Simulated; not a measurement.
# EuAl2Ga2 (I4/mmm): energies of magnetic orders

One table from this session's results is given with a row withheld; the runs are named, their logs left out.

Method: DFT PBE+U (U_eff = 6 eV on Eu 4f), scalar-relativistic, plane waves, PAW.

## Starting point

It takes space group I4/mmm (No. 139, tetragonal). Conventional cell: a = 4.345 Å, b = 4.345 Å, c = 11.038 Å, α = 90.00°, β = 90.00°, γ = 90.00°. Eu (site symmetry 4/mmm) has 8 Ga at 3.32 Å and 8 Al at 3.51 Å as nearest neighbours. Al (site symmetry -4m2) is surrounded by 4 Ga at 2.64 Å. Ga (site symmetry 4mm) has 1 Ga at 2.53 Å and 4 Al at 2.64 Å as nearest neighbours.

Coordinates:

```
CELL_PARAMETERS angstrom
-2.17256 2.17256 5.51888
2.17256 -2.17256 5.51888
2.17256 2.17256 -5.51888
ATOMIC_POSITIONS crystal
Eu 0.00000 0.00000 0.00000
Al 0.75000 0.25000 0.50000
Al 0.25000 0.75000 0.50000
Ga 0.61475 0.61475 0.00000
Ga 0.38525 0.38525 0.00000
```

This cell comes from an earlier session at PBE+U (U_eff = 6 eV on Eu 4f): 20.839 Å³/atom at 0.00 GPa, on a 14×14×14 mesh.

The first run:

input.yaml reads:

```yaml
crystal:
  lattice:
    - [4.3451294084, 0.0, 0.0]
    - [0.0, 4.3451294084, 0.0]
    - [0.0, 0.0, 11.0377653284]
  atoms:
    - { symbol: Eu, position: [0.0, 0.0, 0.0], spin: 7.0 }
    - { symbol: Al, position: [0.0, 0.5, 0.25] }
    - { symbol: Al, position: [0.5, 0.0, 0.25] }
    - { symbol: Ga, position: [0.0, 0.0, 0.6147461632] }
    - { symbol: Ga, position: [0.0, 0.0, 0.3852538368] }
    - { symbol: Eu, position: [0.5, 0.5, 0.5], spin: 7.0 }
    - { symbol: Al, position: [0.5, 1.0, 0.75] }
    - { symbol: Al, position: [1.0, 0.5, 0.75] }
    - { symbol: Ga, position: [0.5, 0.5, 1.1147461632] }
    - { symbol: Ga, position: [0.5, 0.5, 0.8852538368] }
basis:
  ecutwfc: 420
  ecutrho_ratio: 4
kpoints:
  mp_grid: { grid: [3, 3, 2] }
hamiltonian:
  xc: pbe
  hubbard: { sites: [{ species: Eu, l: f, u_eff: 6.0 }] }
scf:
  occupations: { method: gaussian, width: 0.05 }
output:
  forces: true
  stress: true
  eigenvalues: true
  populations: true
  hubbard: { sites: [{ species: Eu, l: f }] }
magnetization:
  spin_polarized: true
```

Command:

```
dft run input.yaml --threads 4 --pin off --max-ram 10240MiB --backend cpu --events-out ev --progress --plain --runs-dir out
```

Steps of the session up to this table: Coarse mesh, to find the state of the open shells; Ferromagnetic, larger cell; Antiferromagnetic, propagation vector (1, 1, 1); Antiferromagnetic, propagation vector (1/2, 1/2, 0); Antiferromagnetic, propagation vector (1/2, 0, 1/2).

One of the session's tables, all rows but one given; the rest of the session is left out.

It belongs to the step «The orders side by side». 

```
                                              order  above the lowest (meV/atom)
                                      ferromagnetic                          0.0
    antiferromagnetic, propagation vector (1, 1, 1)                            ?
antiferromagnetic, propagation vector (1/2, 1/2, 0)                          1.0
antiferromagnetic, propagation vector (1/2, 0, 1/2)                          0.2
```

**Question.** Estimate the row for antiferromagnetic, propagation vector (1, 1, 1).

As computed: above the lowest (meV/atom): 0.3. In the column «above the lowest (meV/atom)» it lies between antiferromagnetic, propagation vector (1/2, 0, 1/2) (0.2) and antiferromagnetic, propagation vector (1/2, 1/2, 0) (1.0).

Limits of these values: Only these orders were tried, at zero temperature; the one found in experiment may not be among them. Warnings in the runs' records: filled band counts differ across k points, stability check not made.

Wall-clock times, where recorded: PBE+U single point (12 runs, 10 atoms), 3.9 to 19 s each; PBE+U fixed-volume relaxation (5 atoms), 30 s; PBE+U cell relaxation (10 atoms), 99 s. They ran on 4 threads of AMD EPYC 9R45 (Zen 5). This isn't a like-for-like benchmark. The hosts were shared, so the times are rough. The program was a development build.
